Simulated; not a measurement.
A first try at an SCF with some post-processing of Ag₂O, space group P-3m1, using the program's Python interface.

The script reads `ag2o.extxyz`:
```text
3
Lattice="3.072 0.0 0.0 -1.536 2.66043004 0.0 0.0 0.0 4.941" Properties=species:S:1:pos:R:3 pbc="T T T"
Ag   -0.00000000    1.77362003    1.23525000
Ag    1.53600000    0.88681001    3.70575000
O     0.00000000    0.00000000    0.00000000
```

`ag2o_analyse.py`
```python
from pathlib import Path
import sys

import dft
import matplotlib.pyplot as plt
import numpy as np
from pymatgen.core import Structure
from scipy.ndimage import map_coordinates

cell = dft.Crystal.from_extxyz('ag2o.extxyz')

job = (
    cell.calculation()
    .kpoints(4, 4, 2, shift=0.5)
    .mixing('msr1')
    .basis(16 * dft.Ha, density_ratio=6)
    .functional('PBEsol', dispersion='d3bjatm')
    .occupations('fixed')
    .accuracy('medium')
    .populations()
    .band_table()
    .density()
    .density_of_states(energy_step=0.05, projected=True)
)
try:
    result = job.run(threads=1)
except dft.NonConvergedError as error:
    sys.exit(f'no convergence: {error}')
except dft.RefusalError as error:
    sys.exit(f'input refused: {error}')
report = result.report

n_atoms = len(report['lattice']['sites'])
print('F =', round(report['free_energy_ev'], 4), 'eV for', n_atoms, 'atoms')
print('E(sigma -> 0) =', round(report['energy_sigma0_ev'], 4), 'eV, TS =', round(report['entropy_ts_ev'], 5), 'eV')
print('closed by', report['closed_by'], 'after', report['n_iterations'], 'iterations')

files = Path(result.write_results('tables'))
print((files / 'populations.tsv').read_text())

eps, occ = np.array(report['eigenvalues_ev']), np.array(report['occupations'])
wk = np.tile(report['kweights'], len(eps) // len(report['kweights']))
print(f'sum of w f eps = {wk @ (eps * occ).sum(axis=1):.4f} eV, reported band energy {report["components"]["e_band"]:.4f} eV')

field = sum(channel.density_e_per_ang3 for channel in result.density().channels[:2])
fig, ax = plt.subplots(figsize=(4, 3.4))
shown = ax.imshow(np.log10(np.clip(field[:, :, 0].T, 1e-3, None)), origin='lower', extent=(0, 1, 0, 1))
fig.colorbar(shown, label='log10 density (e/A^3)')
ax.set(xlabel='fraction of grid vector 1', ylabel='fraction of grid vector 2')
fig.savefig('density_plane.png', dpi=100)
print(f'plane through the origin: {field[:, :, 0].min():.4f} to {field[:, :, 0].max():.4f} e/A^3')

final = Structure(result.lattice.cell_ang, [s.symbol for s in result.lattice.sites], [s.position_frac for s in result.lattice.sites])
rho = result.density()
total = sum(channel.density_e_per_ang3 for channel in rho.channels[:2])
grid_cell = np.asarray(rho.fft_grid_basis) @ result.lattice.cell_ang
partner = min(final.get_neighbors(final[0], 5.0), key=lambda n: n.nn_distance)
line = np.linspace(final[0].coords, partner.coords, 9)
points = (line @ np.linalg.inv(grid_cell)) * rho.dims
values = map_coordinates(total, points.T, order=3, mode='grid-wrap')
print(f'from {final[0].specie} to {partner.specie}, {partner.nn_distance:.3f} A')
for t, value in zip(np.linspace(0, partner.nn_distance, 9), values):
    print(f'{t:7.3f} A  {value:9.4f} e/A^3')

dos = result.density_of_states()
energy = np.asarray(dos.energies_ev) - dos.fermi_ev
projected = result.projected_density_of_states()
step = energy[1] - energy[0]
for index, site in enumerate(projected.sites):
    for shell in site.shells:
        curve = sum(np.sum(part.g_bin_mean_per_ev, axis=0) for part in shell.curves)
        print(f'site {index} {site.species:2s} {shell.label:3s} filled {curve[energy <= 0].sum() * step:7.3f}  at E_F {np.interp(0, energy, curve):7.3f} /eV')
```

```console
$ python ag2o_analyse.py
DeckWarning: crystal.symmetry: narrowed to the stabiliser of the k-point mesh — unitary ops 12 → 4; excluded 8 operations that carry a point of the 4×4×2 mesh (shift [0.5, 0.5, 0.5]) off the mesh [...]
RunWarning: iter 1: σ=0 fill of 22 bands saw a band overlap (occupied 15.7371 eV > unoccupied 15.6531 eV) — on an unconverged iterate often a transient of an unconverged empty band; one that stands [...]
RunWarning: the bands overlap at the fill by count (22 filled at each k-point of a channel): the highest filled level, 15.481782 eV at k-index 8, stands 0.1071 eV over the lowest empty one, 15.374701 [...]
F = -15603.0603 eV for 3 atoms
E(sigma -> 0) = -15603.0603 eV, TS = 0.0 eV
closed by deck_thresholds after 7 iterations
# site	symbol	l	j	q
# orbitals = lowdin
# n_electrons = 44.000000
# spilling = 0.005918
0	Ag	0_4S	-	1.992804
0	Ag	0_5S	-	0.655962
0	Ag	1_4P	-	5.996548
0	Ag	2_4D	-	9.739964
1	Ag	0_4S	-	1.992804
1	Ag	0_5S	-	0.655962
1	Ag	1_4P	-	5.996548
1	Ag	2_4D	-	9.739964
2	O	0_2S	-	1.891918
2	O	1_2P	-	5.077147

sum of w f eps = -469.8739 eV, reported band energy -469.8739 eV
plane through the origin: 0.1654 to 7.6406 e/A^3
from Ag to O, 2.161 A
  0.000 A    21.1086 e/A^3
  0.270 A    16.3209 e/A^3
  0.540 A     7.4176 e/A^3
  0.811 A     1.8285 e/A^3
  1.081 A     0.5606 e/A^3
  1.351 A     0.8081 e/A^3
  1.621 A     2.5764 e/A^3
  1.891 A     6.2170 e/A^3
  2.161 A     7.6406 e/A^3
site 0 Ag 4S  filled   1.993  at E_F   0.000 /eV
site 0 Ag 5S  filled   0.656  at E_F   0.003 /eV
site 0 Ag 4P  filled   5.997  at E_F   0.000 /eV
site 0 Ag 4D  filled   9.743  at E_F   0.070 /eV
site 1 Ag 4S  filled   1.993  at E_F   0.000 /eV
site 1 Ag 5S  filled   0.656  at E_F   0.003 /eV
site 1 Ag 4P  filled   5.997  at E_F   0.000 /eV
site 1 Ag 4D  filled   9.743  at E_F   0.070 /eV
site 2 O  2S  filled   1.892  at E_F   0.001 /eV
site 2 O  2P  filled   5.084  at E_F   0.173 /eV
```
(Warnings from the package without file and line, shortened.)

The script ran to its end, but the result can't be trusted. Why?

The fault: fixed occupations, though the bands overlap at this level of theory. The change:

```diff
--- before
+++ after
@@ -17,3 +17,3 @@
     .functional('PBEsol', dispersion='d3bjatm')
-    .occupations('fixed')
+    .occupations('fermi_dirac', width=0.1)
     .accuracy('medium')
```

The mended script runs so:

```console
$ python ag2o_analyse.py
DeckWarning: crystal.symmetry: narrowed to the stabiliser of the k-point mesh — unitary ops 12 → 4; excluded 8 operations that carry a point of the 4×4×2 mesh (shift [0.5, 0.5, 0.5]) off the mesh [...]
F = -15603.094 eV for 3 atoms
E(sigma -> 0) = -15603.0704 eV, TS = 0.04728 eV
closed by deck_thresholds after 8 iterations
# site	symbol	l	j	q
# orbitals = lowdin
# n_electrons = 44.000000
# spilling = 0.005920
0	Ag	0_4S	-	1.992800
0	Ag	0_5S	-	0.657512
0	Ag	1_4P	-	5.996535
0	Ag	2_4D	-	9.737112
1	Ag	0_4S	-	1.992800
1	Ag	0_5S	-	0.657512
1	Ag	1_4P	-	5.996535
1	Ag	2_4D	-	9.737112
2	O	0_2S	-	1.891912
2	O	1_2P	-	5.079675

sum of w f eps = -470.0970 eV, reported band energy -470.0970 eV
plane through the origin: 0.1653 to 7.6416 e/A^3
from Ag to O, 2.161 A
  0.000 A    21.1083 e/A^3
  0.270 A    16.3160 e/A^3
  0.540 A     7.4104 e/A^3
  0.811 A     1.8266 e/A^3
  1.081 A     0.5607 e/A^3
  1.351 A     0.8067 e/A^3
  1.621 A     2.5666 e/A^3
  1.891 A     6.1917 e/A^3
  2.161 A     7.6416 e/A^3
site 0 Ag 4S  filled   1.993  at E_F   0.000 /eV
site 0 Ag 5S  filled   0.657  at E_F   0.002 /eV
site 0 Ag 4P  filled   5.997  at E_F   0.000 /eV
site 0 Ag 4D  filled   9.742  at E_F   0.062 /eV
site 1 Ag 4S  filled   1.993  at E_F   0.000 /eV
site 1 Ag 5S  filled   0.657  at E_F   0.002 /eV
site 1 Ag 4P  filled   5.997  at E_F   0.000 /eV
site 1 Ag 4D  filled   9.742  at E_F   0.062 /eV
site 2 O  2S  filled   1.892  at E_F   0.001 /eV
site 2 O  2P  filled   5.074  at E_F   0.154 /eV
```
(Warnings from the package without file and line, shortened.)

Notes:
- The settings weren't tested for convergence.
- Dispersion corrections can be off by several per cent in the lattices of metals, and by several GPa in the pressure at a fixed cell.
- For a metal this mesh is far too coarse, so the numbers only illustrate the procedure.
- Projections exist only for the shells that the potentials hold, some of them semicore, and samples at single energies can miss narrow peaks.
- Of the deposited cell: the entry's cell lengths or inner coordinates differ somewhat from later room-temperature determinations.
- The fields are valence quantities on the plane-wave grid; their values near the nuclei depend on the potentials.
- The starting cell is as deposited in a crystallographic database; the results hold for this polymorph, which needn't be the stable one.
- Levels are Kohn-Sham eigenvalues on this mesh, without spin-orbit coupling.
- The density of states is complete only as far up as bands were computed.
- It ran for 2.2 s on 1 thread of Intel(R) Xeon(R) Platinum 8488C (Sapphire Rapids) (shared host), peak memory 0.44 GiB.

(Lines on the test bed's own set-up are left out of the output.)
